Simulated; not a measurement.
SiC with Cr replacing Si: do the settings matter for the field gradients?

Cell: a supercell of SiC (wurtzite type, P6_3mc) built from an entry of the Crystallography Open Database (COD), with the ions relaxed around the defect (PBE).

```xyz
48
Lattice="6.1520 0.0000 0.0000 -4.6140 7.9917 0.0000 0.0000 0.0000 10.0960" Properties=species:S:1:pos:R:3 pbc="T T T"
Cr   -0.0043    1.7806   -0.0188
Si   -0.0006    1.7758    5.0775
Si   -1.5336    4.4328    0.0227
Si   -1.5400    4.4402    5.0746
Si   -3.0722    7.1197    0.0254
Si   -3.0744    7.1025    5.0769
Si    3.0748    1.7738    0.0266
Si    3.0760    1.7751    5.0742
Si    1.5381    4.4474    0.0189
Si    1.5409    4.4420    5.0737
Si   -0.0068    7.0990    0.0214
Si   -0.0017    7.1000    5.0780
Si    1.5303    0.8911    2.5465
Si    1.5504    0.8829    7.6076
Si    0.0010    3.5428    2.5445
Si    0.0014    3.5714    7.6063
Si   -1.5390    6.2129    2.5464
Si   -1.5408    6.2107    7.6176
Si    4.6207    0.8886    2.5448
Si    4.6008    0.8790    7.6086
Si    3.0760    3.5479    2.5417
Si    3.0774    3.5505    7.6047
Si    1.5387    6.2178    2.5437
Si    1.5415    6.2160    7.6096
C    -0.0008    1.7741    1.9882
C    -0.0010    1.7778    6.9846
C    -1.5384    4.4379    1.9258
C    -1.5443    4.4410    6.9636
C    -3.0733    7.1035    1.9273
C    -3.0751    7.0995    6.9670
C     3.0756    1.7714    1.9276
C     3.0766    1.7825    6.9601
C     1.5398    4.4430    1.9229
C     1.5466    4.4428    6.9636
C    -0.0033    7.0985    1.9249
C     0.0000    7.0938    6.9696
C     1.5419    0.8844    4.4560
C     1.6122    0.8445    9.4671
C     0.0008    3.5591    4.4552
C     0.0063    3.6764    9.4583
C    -1.5389    6.2139    4.4461
C    -1.5532    6.1956    9.5069
C     4.6092    0.8822    4.4557
C     4.5338    0.8283    9.4679
C     3.0759    3.5508    4.4402
C     3.0764    3.5512    9.4965
C     1.5387    6.2178    4.4441
C     1.5515    6.2297    9.4995
```

Atoms are numbered from 1 in the order listed; like atoms form one site, named after its first atom.

Reference run. Method: Kohn–Sham DFT, PBE, plane waves and PAW, scalar-relativistic, collinear spin, 420 eV cutoff, Γ-centred 4×3×2 k-points, Fermi–Dirac smearing 0.01 eV, cell charge -1. Start moments as typed (μB): 3 on each Cr, none on the rest.

Question: The input is changed as follows: `basis.ecutwfc`: not typed → 120 eV; `scf.max_iter`: not typed → 60. What happens to V_zz (10²¹ V/m²) and η?

Answer: 

```csv
site,atom,V_zz reference,η reference,V_zz changed,η changed
Cr,1,6.28,0.58,1.80,0.26
Si7,7,-1.00,0.78,-1.30,0.17
Si10,10,-0.17,0.58,-0.17,0.93
Si14,14,-0.74,0.36,-0.59,0.65
Si16,16,-0.89,0.35,-0.72,0.62
Si19,19,-1.26,0.90,1.10,0.99
Si20,20,-0.80,0.38,-0.66,0.71
C25,25,-0.43,0.07,0.67,0.06
C38,38,-0.94,0.48,0.44,0.47
C40,40,-1.13,0.40,0.45,0.54
C42,42,0.52,0.81,0.19,0.82
C44,44,-1.02,0.35,0.45,0.42
```

The largest change of V_zz along a kept axis is on Cr, from 6.28 to 1.80. In per cent, |V_zz| changes by -71 on Cr (all sites that start above 2). Where |V_zz| stays above 0.1 and the axes keep their order, η moves most on Si10, from 0.58 to 0.93. On C40, C44, Si7, C38, Si8, C35, C31, C39 (not all in the table) V_xx and V_yy change places (or their axes turn by over 50°), so the two values of η hide a larger change. V_zz changes sign on C40 (axis turned by 12°), C44 (axis turned by 14°), C38 (axis turned by 19°), C25 (same axis). On Si19 the largest principal value lies along another axis in the second run, so the two V_zz can't be compared directly. The table leaves out 36 of the 48 sites, with |V_zz| up to 1.28; their tensors move by 0.30 at most along any direction. The statements above cover all sites. At these positions, which the reference run relaxed to, the changed run has forces up to 0.9 eV/Å, so its atoms aren't at their own equilibrium. Its pressure is 12 GPa, against 4 GPa in the reference run. New warnings: cutoff below recommended. The changed input holds a cutoff far too low, so its numbers aren't properties of the crystal.

On the reference run: The defect repeats with the cell of 48 atoms, so it feels its images: sites between two images don't show the values beside a lone defect, and zeros or small values of η there can come from the images' arrangement. C and Si carry a gradient in the pure host already, so the values there aren't the defect's effect alone. The centre was started off its lattice site, so that it could distort. A uniform background compensates the cell's charge. The defect cell has no gap above 0.1 eV on its mesh, so the values can hang on the smearing and the k-mesh.

Of two timed runs behind this (inputs of 48 atoms), the shorter needed 37 s of wall time and the longer 5.6 min, on 4 threads of AMD EPYC 7B13 (Zen 3). Launch command: `dft run input.yaml --threads 4 --pin off --max-ram 10240MiB --backend cpu --events-out ev --progress --plain --runs-dir out`. The machines were shared with other jobs. The program was a development build.
